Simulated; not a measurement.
Ca2ZnP2H4O10 — 17O NMR of the central transition

Cell: a computed structure from the Materials Project (it need not be an observed phase), taken as it stands.

```cif
data_Ca2ZnP2H4O10
_symmetry_space_group_name_H-M 'P-1'
_symmetry_Int_Tables_number 2
_cell_length_a 5.5650
_cell_length_b 5.7700
_cell_length_c 6.8695
_cell_angle_alpha 107.386
_cell_angle_beta 97.286
_cell_angle_gamma 108.962
loop_
_atom_site_label
_atom_site_type_symbol
_atom_site_symmetry_multiplicity
_atom_site_Wyckoff_symbol
_atom_site_fract_x
_atom_site_fract_y
_atom_site_fract_z
Ca Ca 2 i 0.1494 0.2984 0.7612
Zn Zn 1 d 0.5000 0.0000 0.0000
H4 H 2 i 0.4180 0.8279 0.3124
H6 H 2 i 0.6419 0.1270 0.3964
P P 2 i 0.1664 0.3393 0.2440
O10 O 2 i 0.3931 0.3399 0.1290
O12 O 2 i 0.9113 0.2628 0.0710
O14 O 2 i 0.1331 0.1621 0.3742
O16 O 2 i 0.2262 0.6309 0.3850
O18 O 2 i 0.4293 0.0491 0.7225
```

One atom of each set is listed.

Method: Kohn–Sham DFT, r2SCAN, plane waves and PAW, scalar-relativistic, 500 eV cutoff, Γ-centred 4×4×3 k-points, Fermi–Dirac smearing 0.02 eV.

17O has I = 5/2 and Q = -25.58 mb (Pyykkö 2018); at 28.2 T its Larmor frequency is ν₀ = 162.8 MHz. Only the quadrupole interaction is simulated: positions count from each site's isotropic chemical shift, and J coupling is left out, as are shift anisotropy and dipolar coupling, which fast spinning averages.

Simulated pattern of one O site (fast magic-angle spinning, Gaussian broadening 0.2 kHz):

| offset (kHz) | height |
| --- | --- |
| -4.470 | 0 |
| -4.319 | 2 |
| -4.167 | 7 |
| -4.016 | 9 |
| -3.864 | 13 |
| -3.712 | 19 |
| -3.561 | 22 |
| -3.409 | 23 |
| -3.258 | 24 |
| -3.106 | 26 |
| -2.954 | 27 |
| -2.803 | 30 |
| -2.651 | 32 |
| -2.500 | 39 |
| -2.348 | 68 |
| -2.196 | 100 |
| -2.045 | 89 |
| -1.893 | 85 |
| -1.742 | 91 |
| -1.590 | 77 |
| -1.439 | 62 |
| -1.287 | 54 |
| -1.135 | 48 |
| -0.984 | 44 |
| -0.832 | 41 |
| -0.681 | 38 |
| -0.529 | 36 |
| -0.377 | 34 |
| -0.226 | 32 |
| -0.074 | 21 |
| 0.077 | 4 |
| 0.229 | 0 |

(1) Which |C_Q| and η does the pattern imply?

Answers

(1) The pattern spans 4.21 kHz before broadening and its centre of gravity is at -1.85 kHz, which fixes P_Q; the places of the horns and steps fix η. That gives P_Q = 7.08 MHz, |C_Q| = 6.48 MHz and η = 0.77, the values that the calculation gives site O18 (2 H at 1.01–1.02 Å, 1 Zn at 2.02 Å; also 1 Ca at 2.43 Å). The other sites have |C_Q| = 5.51, 5.59, 5.54, 5.57 MHz. The sign of C_Q can't be read from the pattern.

At this cell the r2SCAN pressure is -5 GPa, so with r2SCAN the cell would shrink if it were relaxed. The entry's cell may itself be off. The largest force is 0.6 eV/Å, so the atoms aren't at the calculated equilibrium and relaxing them would move these values.

Run time: the run behind this (19 atoms in its input) took 72 s (wall time) on one thread of Arm Neoverse V2. The command was `dft run input.yaml --threads 1 --pin off --max-ram 2560MiB --backend cpu --events-out ev --progress --plain --runs-dir out`. The host was shared with other jobs. The program was a development build.
